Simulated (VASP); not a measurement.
# MgSe (F-43m) in VASP: single point with LDA

Aim: the single point of MgSe with LDA.

Everything below comes from runs of VASP 6.6.1. Logs are shortened: lines on timing, memory, paths and dates and some standing lists are left out, and cuts for length are marked.

**1. The cell of the first run**

The structure is cubic, space group F-43m (No. 216). The conventional cell has a = 5.938 Å, b = 5.938 Å, c = 5.938 Å, α = 90.00°, β = 90.00°, γ = 90.00°. Around Mg (site symmetry -43m) lie 4 Se at 2.57 Å. Se (site symmetry -43m) is surrounded by 4 Mg at 2.57 Å.

The cell comes from a database or a generator and needn't be the stable form of this composition.

**2. Single point, LDA (the relaxed cell repeated 8 times, on the trajectory's mesh)**

File INCAR:

```
SYSTEM = MgSe
PREC = Accurate
ENCUT = 520
EDIFF = 1E-6
ISMEAR = 0
SIGMA = 0.1
LREAL = Auto
LASPH = .True.
NELM = 100
ALGO = Normal
ISIF = 2
LWAVE = .False.
LCHARG = .False.
NBANDS = 46
ISYM = 0
```

File KPOINTS:

```
Automatic mesh
0
Gamma
  2 2 2
  0.5 0.5 0.5
```

File POSCAR:

```
MgSe
1.0
    5.9378553884     -5.9378553884      0.0000000000
    5.9378553884      0.0000000000      5.9378553884
    0.0000000000     -5.9378553884      5.9378553884
Mg Se
8 8
Direct
    0.5000000000      0.0000000000      0.0000000000
    0.5000000000      0.0000000000      0.5000000000
    0.5000000000      0.5000000000      0.0000000000
    0.5000000000      0.5000000000      0.5000000000
    0.0000000000      0.0000000000      0.0000000000
    0.0000000000      0.0000000000      0.5000000000
    0.0000000000      0.5000000000      0.0000000000
    0.0000000000      0.5000000000      0.5000000000
    0.3750000000      0.3750000000      0.8750000000
    0.3750000000      0.3750000000      0.3750000000
    0.3750000000      0.8750000000      0.8750000000
    0.3750000000      0.8750000000      0.3750000000
    0.8750000000      0.3750000000      0.8750000000
    0.8750000000      0.3750000000      0.3750000000
    0.8750000000      0.8750000000      0.8750000000
    0.8750000000      0.8750000000      0.3750000000
```

Potentials or basis: VASP PAW LDA potentials, release 64 (Mg, Se).

Command:

```bash
$ cat potpaw_LDA.64/Mg/POTCAR potpaw_LDA.64/Se/POTCAR > POTCAR
$ mpirun -np 1 vasp_std > vasp.out
```

OUTCAR:

```text
SYSTEM = MgSe
   PREC = Accurate
   ENCUT = 520
   EDIFF = 1E-6
   ISMEAR = 0
   LREAL = Auto
   LASPH = .True.
   NELM = 100
   ISIF = 2
   ISYM = 0

 ion  position               nearest neighbor table
   1  0.500  0.000  0.000-  11 2.57   9 2.57  12 2.57  15 2.57
   2  0.500  0.000  0.500-  12 2.57  11 2.57  10 2.57  16 2.57
   3  0.500  0.500  0.000-   9 2.57  10 2.57  11 2.57  13 2.57
   4  0.500  0.500  0.500-  10 2.57   9 2.57  12 2.57  14 2.57
   5  0.000  0.000  0.000-  15 2.57  13 2.57  11 2.57  16 2.57
   6  0.000  0.000  0.500-  16 2.57  14 2.57  15 2.57  12 2.57
[... 8 lines left out ...]
  15  0.875  0.875  0.875-   5 2.57   1 2.57   6 2.57   7 2.57
  16  0.875  0.875  0.375-   6 2.57   5 2.57   2 2.57   8 2.57

IMPORTANT INFORMATION: All symmetrisations will be switched off!
NOSYMM: (Re-)initialisation of all symmetry stuff for point group C_1.

----------------------------------------------------------------------------------------

                                     Primitive cell

  volume of cell :     418.7153

  direct lattice vectors                    reciprocal lattice vectors
     5.937855388 -5.937855388  0.000000000     0.084205486 -0.084205486 -0.084205486
     5.937855388  0.000000000  5.937855388     0.084205486  0.084205486  0.084205486
     0.000000000 -5.937855388  5.937855388    -0.084205486 -0.084205486  0.084205486

  length of vectors
     8.397395622  8.397395622  8.397395622     0.145848180  0.145848180  0.145848180

  position of ions in fractional coordinates (direct lattice)
     0.500000000  0.000000000  0.000000000
     0.500000000  0.000000000  0.500000000
     0.500000000  0.500000000  0.000000000
     0.500000000  0.500000000  0.500000000
     0.000000000  0.000000000  0.000000000
     0.000000000  0.000000000  0.500000000
[... 8 lines left out ...]
     0.875000000  0.875000000  0.875000000
     0.875000000  0.875000000  0.375000000

  ion indices of the primitive-cell ions
   primitive index   ion index
                 1           1
                 2           2
                 3           3
                 4           4
                 5           5
                 6           6
[... 8 lines left out ...]
                15          15
                16          16

----------------------------------------------------------------------------------------

 KPOINTS: Automatic mesh

Automatic generation of k-mesh.
 Grid dimensions read from file:
 generate k-points for:    2    2    2

 Generating k-lattice:

  Cartesian coordinates                     Fractional coordinates (reciprocal lattice)
     0.042102743 -0.042102743 -0.042102743     0.500000000  0.000000000  0.000000000
     0.042102743  0.042102743  0.042102743     0.000000000  0.500000000  0.000000000
    -0.042102743 -0.042102743  0.042102743     0.000000000  0.000000000  0.500000000

  Length of vectors
     0.072924090  0.072924090  0.072924090

  Shift w.r.t. Gamma in fractional coordinates (k-lattice)
     0.500000000  0.500000000  0.500000000

 Subroutine IBZKPT returns following result:
 ===========================================

 Found     16 irreducible k-points:

 Following reciprocal coordinates:
            Coordinates               Weight
  0.250000  0.250000  0.250000      2.000000
  0.250000  0.000000  0.000000      2.000000
  0.000000  0.000000 -0.250000      2.000000
  0.000000  0.250000  0.000000      2.000000
 -0.250000  0.250000  0.250000      2.000000
  0.250000 -0.250000  0.250000      2.000000
[... 8 lines left out ...]
  0.000000  0.250000  0.500000      2.000000
  0.500000  0.250000  0.000000      2.000000
   k-points           NKPTS =     16   k-points in BZ     NKDIM =     16   number of bands    NBANDS=     46
   number of dos      NEDOS =    301   number of ions     NIONS =     16
   total plane-waves  NPLWV = 262144
   dimension x,y,z NGX =    64 NGY =   64 NGZ =   64
   dimension x,y,z NGXF=   128 NGYF=  128 NGZF=  128
   ions per type =               8   8
   NGX,Y,Z   is equivalent  to a cutoff of  12.67, 12.67, 12.67 a.u.
   NGXF,Y,Z  is equivalent  to a cutoff of  25.34, 25.34, 25.34 a.u.
 SYSTEM =  MgSe
   PREC   = accura    normal or accurate (medium, high low for compatibility)
   ISTART =      0    job   : 0-new  1-cont  2-samecut
   ICHARG =      2    charge: 1-file 2-atom 10-const
   ISPIN  =      1    spin polarized calculation?
   LNONCOLLINEAR =      F non collinear calculations
   LSORBIT =      F    spin-orbit coupling
   LASPH  =      T    aspherical Exc in radial PAW
   ENCUT  =  520.0 eV  38.22 Ry    6.18 a.u.  15.61 15.61 15.61*2*pi/ulx,y,z
   NELM   =    100;   NELMIN=  2; NELMDL= -5     # of ELM steps
   EDIFF  = 0.1E-05   stopping-criterion for ELM
   LREAL  =      T    real-space projection
   EDIFFG = 0.1E-04   stopping-criterion for IOM
   NSW    =      0    number of steps for IOM
   IBRION =     -1    ionic relax: 0-MD 1-quasi-New 2-CG
   NFREE  =      0    steps in history (QN), initial steepest desc. (CG)
   ISIF   =      2    stress and relaxation
   ISYM   =      0    0-nonsym 1-usesym 2-fastsym
   POTIM  = 0.5000    time-step for ionic-motion
   TEBEG  =    0.0;   TEEND  =   0.0 temperature during run
   PSTRESS=    0.0 pullay stress
   NELECT =      64.0000    total number of electrons
   NUPDOWN=      -1.0000    fix difference up-down
   EMIN   =  10.00;   EMAX   =-10.00  energy-range for DOS
   EFERMI =   0.00;   METHOD = LEGACY
   ISMEAR =     0;   SIGMA  =   0.10  broadening in eV -4-tet -1-fermi 0-gaus
   EFERMI_NEDOS =   21; number of points for ismear=-14 and -15
   IALGO  =     38    algorithm
   IMIX   =      4    mixing-type and parameters
     AMIX     =   0.40;   BMIX     =  1.00
     AMIX_MAG =   1.60;   BMIX_MAG =  1.00
  volume/ion in A,a.u.               =      26.17       176.60
  Fermi-wavevector in a.u.,A,eV,Ry     =   0.875310  1.654096 10.424342  0.766168
  Thomas-Fermi vector in A             =   1.994963
   LORBIT       =      0    0 simple, 1 ext, 2 COOP (PROOUT), +10 PAW based schemes
   GGA     = CA    functional components
   LHFCALC =     F    Hartree Fock is set to
   AEXX    =    0.0000 exact exchange contribution
   IVDW    =     0    specifies the selected vdW correction
   LEPSILON=     F    determine dielectric tensor
   LRPA    =     F    only Hartree local field effects (RPA)
 non-spin polarized calculation
 Gauss-broadening in eV      SIGMA  =   0.10
  energy-cutoff  :      520.00
  volume of cell :      418.72
 maximum number of plane-waves:     11290
 NGX is ok and might be reduce to    64
   NGX = 31   NGY = 31   NGZ = 31

 number of electron      64.0000009 magnetization

 Free energy of the ion-electron system (eV)
  ---------------------------------------------------
  ext. energy  EPLUGINS =         0.00000000
  ---------------------------------------------------
  free energy    TOTEN  =       -67.68626290 eV

  energy without entropy =      -67.68626290  energy(sigma->0) =      -67.68626290

 E-fermi :   1.0177     XC(G=0):  -8.5337

 val. band max:        0.5352494875   @ k =   0.2500   0.2500   0.2500
 cond. band min:       3.7845689367   @ k =   0.2500   0.2500   0.2500
 fundamental gap:      3.2493194492
 Fermi energy:         1.0177179513

 k-point     1 :       0.2500    0.2500    0.2500
  band No.  band energies     occupation
      1     -10.9878      2.00000
      2     -10.5895      2.00000
      3     -10.4713      2.00000
      4     -10.4713      2.00000
      5     -10.4712      2.00000
      6     -10.3411      2.00000
[... 36 lines left out ...]
     43       5.7979      0.00000
     44       6.7425      0.00000

 k-point     2 :       0.2500    0.0000    0.0000
  band No.  band energies     occupation
      1     -10.9878      2.00000
      2     -10.5895      2.00000
      3     -10.4713      2.00000
      4     -10.4713      2.00000
      5     -10.4712      2.00000
      6     -10.3411      2.00000
[... 36 lines left out ...]
     43       5.7979      0.00000
     44       6.7425      0.00000

 k-point     3 :       0.0000    0.0000   -0.2500
  band No.  band energies     occupation
      1     -10.9878      2.00000
      2     -10.5895      2.00000
      3     -10.4713      2.00000
      4     -10.4713      2.00000
      5     -10.4712      2.00000
      6     -10.3411      2.00000
[... 36 lines left out ...]
     43       5.7979      0.00000
     44       6.7425      0.00000

 k-point     4 :       0.0000    0.2500    0.0000
  band No.  band energies     occupation
      1     -10.9878      2.00000
      2     -10.5895      2.00000
      3     -10.4713      2.00000
      4     -10.4713      2.00000
      5     -10.4712      2.00000
      6     -10.3411      2.00000
[... 506 lines left out ...]
     43       6.4987      0.00000
     44       6.7598      0.00000

 k-point    15 :       0.0000    0.2500    0.5000
  band No.  band energies     occupation
      1     -10.8121      2.00000
      2     -10.6768      2.00000
      3     -10.5452      2.00000
      4     -10.4795      2.00000
      5     -10.4795      2.00000
      6     -10.3925      2.00000
[... 36 lines left out ...]
     43       6.4987      0.00000
     44       6.7597      0.00000

 k-point    16 :       0.5000    0.2500    0.0000
  band No.  band energies     occupation
      1     -10.8121      2.00000
      2     -10.6768      2.00000
      3     -10.5452      2.00000
      4     -10.4795      2.00000
      5     -10.4795      2.00000
      6     -10.3925      2.00000
[... 36 lines left out ...]
     43       6.4987      0.00000
     44       6.7597      0.00000
 [bands above 44 left out]

------------------------ aborting loop because EDIFF is reached ----------------------------------------

  FORCE on cell =-STRESS in cart. coord.  units (eV):
  Direction    XX          YY          ZZ          XY          YZ          ZX
  --------------------------------------------------------------------------------------
  -------------------------------------------------------------------------------------
  Total       -4.5236132     -4.5236250     -4.5236205      0.0000004     -0.0000089      0.0000016
  in kB      -17.3092082    -17.3092531    -17.3092360      0.0000016     -0.0000342      0.0000063
  external PRESSURE =     -17.3092324 kB  Pullay stress =       0.0000000 kB

 VOLUME and BASIS-vectors are now :
 -----------------------------------------------------------------------------
  energy-cutoff  :      520.00
  volume of cell :      418.72
      direct lattice vectors                 reciprocal lattice vectors
     5.937855388 -5.937855388  0.000000000     0.084205486 -0.084205486 -0.084205486
     5.937855388  0.000000000  5.937855388     0.084205486  0.084205486  0.084205486
     0.000000000 -5.937855388  5.937855388    -0.084205486 -0.084205486  0.084205486

 POSITION                                       TOTAL-FORCE (eV/Angst)
 -----------------------------------------------------------------------------------
      2.96893     -2.96893      0.00000        -0.000002      0.000008     -0.000003
      2.96893     -5.93786      2.96893        -0.000002     -0.000007      0.000001
      5.93786     -2.96893      2.96893         0.000006      0.000006     -0.000004
      5.93786     -5.93786      5.93786        -0.000002     -0.000007      0.000004
      0.00000      0.00000      0.00000         0.000003     -0.000004      0.000001
      0.00000     -2.96893      2.96893        -0.000003      0.000001     -0.000001
[... 8 lines left out ...]
     10.39125    -10.39125     10.39125        -0.000004     -0.000003      0.000000
     10.39125     -7.42232      7.42232         0.000003      0.000001     -0.000001
 -----------------------------------------------------------------------------------
    total drift:                                0.000003      0.000003     -0.000003

  FREE ENERGIE OF THE ION-ELECTRON SYSTEM (eV)
  ---------------------------------------------------
  free  energy   TOTEN  =       -67.6862629036 eV

  energy  without entropy=      -67.6862629036  energy(sigma->0) =      -67.68626290
```

Wall time 7.2 min (1 thread of Intel Xeon 6975P-C (Granite Rapids), shared host); peak memory 0.51 GiB.

What came out:

| Quantity | Value |
| --- | --- |
| Free energy | -67.6863 eV |
| Pressure | -1.7 GPa |
| Band gap on the k mesh | 3.25 eV |
